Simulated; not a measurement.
# Mo2N under changes of volume

One of the cells (11.990 Å³/atom); the others are scaled copies at fixed shape and fractional positions:

```
CELL_PARAMETERS angstrom
1.44078 0.83184 5.00210
-1.44078 0.83184 5.00210
0.00000 -1.66367 5.00210
ATOMIC_POSITIONS crystal
Mo 0.75711 0.75711 0.75711
Mo 0.24289 0.24289 0.24289
N 0.00000 0.00000 0.00000
```

The cell comes from a database or a generator and needn't be the stable form of this composition.

```yaml
Program: an electronic-structure code
Functional: LDA
Potentials_or_basis: all-electron LAPW, scalar-relativistic
Cutoff: 310 eV (chosen from the basis error)
Basis_error_allowed: 0.002 eV/atom
k_mesh: 11 × 11 × 11
Occupations: fermi-dirac, width 0.05 eV
Spin: no spin polarisation
```

```tsv
volume (Å³/atom)	energy over the lowest point (meV/atom)	pressure (GPa)	largest force (eV/Å)
11.271	?	?	?
11.510	0.00	1.1	0.169
11.750	3.84	-6.0	0.277
11.990	17.75	-12.3	0.376
12.230	40.58	-18.0	0.465
12.470	71.41	-23.0	0.546
12.709	109.39	-27.6	0.620
```

Problem. What does the run at 11.271 Å³/atom give?

Solution. Energy over the lowest point 7.37 meV/atom; pressure 9.0 GPa; largest force 0.050 eV/Å.

Worked out: A Birch-Murnaghan fit of order 3 (a polynomial in V^(-2/3)) to the other rows has its minimum at 11.54 Å³/atom with B0 = V·E''(V) = 352 GPa and B' = 4.2 at fixed shape and positions, which overstates the stiffness. It gives 7.19 meV/atom at 11.271 Å³/atom, against the run's 7.37, and -dE/dV = 8.8 GPa, against 9.0.

Energies are extrapolated to zero smearing.

Cost: 7 timed runs behind this (LDA single point; inputs of 3 atoms) needed 34 to 41 s of wall time each (median 34 s), on 2 threads of Arm Neoverse V2. Launch command: `dft run input.yaml --threads 2 --pin off --max-ram 8192MiB --backend cpu --events-out ev --progress --plain --runs-dir out`. The hosts were shared with other jobs. The program was a development build.
